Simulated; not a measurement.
CaSe (Fm-3m): from strained cells to moduli

```
Ca Se
1.0
     0.00000    2.96738    2.96738
     2.96738    0.00000    2.96738
     2.96738    2.96738    0.00000
Ca Se
1 1
Direct
  0.00000 0.00000 0.00000
  0.50000 0.50000 0.50000
```

Unless marked otherwise, the numbers come from r²SCAN, all-electron LAPW, scalar-relativistic. k mesh 6×6×6, strains of ±0.008, fixed occupations, basis error target 1 meV/atom. The cell was relaxed by PAW under this functional.

The cell is cubic and carries a residual pressure of 0.00 GPa at this level. Each strain component that symmetry leaves independent is applied at ±0.008 and ±0.016, the ions relax wherever a strain frees them, and the stress (tension positive, GPa) is read. Shears are engineering strains, γ = 2ε.

```
strain    size      σxx      σyy      σzz      σyz     σxz     σxy
    xx  -0.016  -2.0558  -0.3242  -0.3242   0.0000  0.0000  0.0000
    xx  -0.008  -0.9769  -0.1600  -0.1600   0.0000  0.0000  0.0000
    xx  +0.008   0.8854   0.1580   0.1580   0.0000  0.0000  0.0000
    xx  +0.016   1.6841   0.3116   0.3116   0.0000  0.0000  0.0000
    yz  -0.016   0.0067  -0.0037  -0.0037  -0.4783  0.0000  0.0000
    yz  -0.008   0.0023  -0.0003  -0.0003  -0.2390  0.0000  0.0000
    yz  +0.008   0.0023  -0.0003  -0.0003   0.2390  0.0000  0.0000
    yz  +0.016   0.0067  -0.0037  -0.0037   0.4783  0.0000  0.0000
```

The slope is [8(σ(+δ) − σ(−δ)) − (σ(+2δ) − σ(−2δ))]/(12δ), and the program imposes the crystal's symmetry on the matrix.

Q: What are the independent elastic constants?

A: C11 = 116.2, C12 = 19.9, C44 = 29.9 GPa.

Q: Do they meet the Born conditions?

A: C11 − C12 = 96.4, C11 + 2C12 = 156.0 and C44 = 29.9 GPa must all be positive, so the crystal is elastically stable; that says nothing yet of its phonons.

Q: What moduli does a random aggregate of grains have?

A: B = (C11 + 2C12)/3 = 52.0 GPa. G_V = (C11 − C12 + 3C44)/5 = 37.2 and G_R = 5(C11 − C12)C44/(4C44 + 3(C11 − C12)) = 35.2, so G_H = 36.2 GPa. Then E = 9BG/(3B + G) = 88.2 GPa, ν = (3B − 2G)/(6B + 2G) = 0.217 and B/G = 1.44, on the brittle side of Pugh's 1.75 (a rule of thumb, made for metals; it doesn't predict ductility here).

Q: With the density of 3.783 g/cm³, how fast does sound travel, and what Debye temperature follows?

A: 

```tsv
direction	slow (m/s)	middle (m/s)	fast (m/s)
[100]	2810	2810	5543
[110]	2810	3569	5088
[111]	3335	3335	4927
```

The mean of v⁻³ over directions and branches gives v_m = 3403 m/s and θ_D = (ħ/k_B) v_m (6π²n)^(1/3) = 341 K, n being atoms per volume. Young's modulus spans 75 to 110 GPa over directions, and the universal anisotropy index is 0.28.

Q: How far do the constants move if PAW replaces LAPW in the same cell?

A: 

```json
{"constant": "C11", "LAPW (GPa)": "116.2", "PAW (GPa)": "116.1", "difference": "-0.1"}
{"constant": "C12", "LAPW (GPa)": "19.9", "PAW (GPa)": "19.9", "difference": "0.0"}
{"constant": "C44", "LAPW (GPa)": "29.9", "PAW (GPa)": "29.8", "difference": "-0.1"}
```

Q: What happens at 10 GPa (cell relaxed there)?

A: The volume falls to 0.8666 of its value, and C11 = 212.2, C12 = 29.3, C44 = 30.8 GPa (slopes of the stress), in this structure whether or not another phase takes over.

Caveats: the frozen-core PAW files of the compared runs were fitted under PBE, their cores solved anew for this functional.

Timing: 3 timed runs behind this (r2SCAN elastic-constant; inputs of 2 atoms) needed 41 to 77 s of wall time each, on one thread of Arm Neoverse V2. Launch command: `dft run input.yaml --threads 1 --pin off --max-ram 2560MiB --backend cpu --events-out ev --progress --plain --runs-dir out`. The hosts were shared, and the program was a development build.
